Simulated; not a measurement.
**IrPt under changes of volume**

One of the cells (15.111 Å³/atom); the others are scaled copies at fixed shape and fractional positions:

```
CELL_PARAMETERS angstrom
1.39242 0.80392 4.49970
-1.39242 0.80392 4.49970
0.00000 -1.60783 4.49970
ATOMIC_POSITIONS crystal
Pt 0.50000 0.50000 0.50000
Ir 0.00000 0.00000 0.00000
```

The cell comes from a database or a generator and needn't be the stable form of this composition.

| Property | Result |
| --- | --- |
| Program | unnamed code |
| Functional | LDA |
| Potentials or basis | built-in PAW |
| Cutoff | 420 eV (not typed: the program's choice for these potentials) |
| k mesh | 11 × 11 × 11 |
| Occupations | fermi-dirac, width 0.05 eV |
| Spin | no spin polarisation |

```csv
volume (Å³/atom),energy over the lowest point (meV/atom),pressure (GPa)
14.204,0.00,2.3
14.506,?,?
14.809,18.60,-11.4
15.111,45.67,-17.0
15.413,82.65,-21.9
15.715,128.30,-26.2
16.017,181.49,-29.9
```

Problem. What does the run at 14.506 Å³/atom give?

Solution. Energy over the lowest point 2.84 meV/atom; pressure -5.0 GPa.

Worked out: A Birch-Murnaghan fit of order 3 (a polynomial in V^(-2/3)) to the other rows has its minimum at 14.29 Å³/atom with B0 = V·E''(V) = 356 GPa and B' = 5.3 at fixed shape and positions, which overstates the stiffness. It gives 2.80 meV/atom at 14.506 Å³/atom, against the run's 2.84, and -dE/dV = -5.1 GPa, against -5.0.

Energies are extrapolated to zero smearing.

Caveats: the PAW data sets come from PBE, with cores solved anew for the run's functional, which leaves a small shift of forces and pressure.

Time and hardware: 7 timed runs behind this (LDA single point; inputs of 2 atoms) took 2.8 to 4.5 s of wall time each (median 3.5 s), on 2 threads of Intel Xeon Platinum 8259CL (Skylake/Cascade Lake). Launch command: `dft run input.yaml --threads 2 --pin off --max-ram 5632MiB --backend cpu --events-out ev --progress --plain --runs-dir out`. The hosts were shared, and the program was a development build.
